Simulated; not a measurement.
CrB2 (P6/mmm); spiral at 0.333 of the way from Γ to M.

```xyz
3
Lattice="2.9700 0.0000 0.0000 -1.4850 2.5721 0.0000 0.0000 0.0000 3.0700" Properties=species:S:1:pos:R:3 pbc="T T T"
Cr    0.0000    0.0000    0.0000
B     0.0000    1.7147    1.5350
B     1.4850    0.8574    1.5350
```

Geometry: a structure as deposited in COD; nothing is relaxed.

Settings: LDA, 12×12×9 k mesh, Fermi–Dirac smearing of 0.03 eV, spiral q = (0.1667, 0.0000, 0.0000). PAW means the program on its default frozen-core files. Site moments are integrated in spheres about the atoms. Start moments (μB): Cr1 0.8.

Iteration by iteration:

```
iteration  Harris–Foulkes energy less the last (meV)  density residual (eV)  ∫|m| (μB)
        1                                  -6457.226                3.7e+01     0.3310
        2                                  -3484.389                2.7e+01     0.8056
        3                                   -135.565                8.4e-01     0.6824
        4                                    -12.699                1.6e-01     0.7783
        5                                      5.432                2.5e-02     0.7659
        6                                      6.084                7.8e-04     0.7857
        7                                      4.559                1.9e-04     0.8033
        8                                      3.511                1.9e-04     0.8173
        9                                      2.720                1.4e-05     0.8299
       10                                      2.080                1.1e-04     0.8438
       11                                      1.677                5.9e-06     0.8540
       12                                      1.307                2.2e-05     0.8643
       13                                      0.983                1.9e-04     0.8753
       14                                      0.803                1.5e-04     0.8842
       15                                      0.626                1.7e-04     0.8924
       16                                      0.481                7.4e-05     0.8957
       17                                      0.170                9.2e-04     0.9080
       18                                      0.307                4.9e-05     0.9062
       19                                      0.209                2.7e-06     0.9149
       20                                      0.112                6.0e-06     0.9296
       21                                      0.001                5.3e-07     0.9679
       22                                      0.000                1.9e-07     0.9694
       23                                      0.000                1.7e-08     0.9700
       24                                      0.000                6.6e-10     0.9700
```

Site moments (μB): Cr1 0.86, B2 -0.01, B3 -0.01. Cell moment 0.91 μB in the turning frame.

The PAW files were made with PBE; the program remakes their cores once for the run's functional and then keeps them frozen. The runs typed with the search for lower states off end where their start leads. These are results for the start and cell typed. The real compound can order otherwise, in a larger cell, or not at all, since semilocal functionals at zero temperature often overstate magnetism.

Run time: the run behind this (3 atoms in its input) took 84 s on 2 threads of Arm Neoverse N1, with a peak memory of 0.52 GiB. Launch command: `dft run input.yaml --threads 2 --pin off --max-ram 6144MiB --backend cpu --events-out ev --progress --plain --runs-dir out`. The host was shared, and the program was a development build.
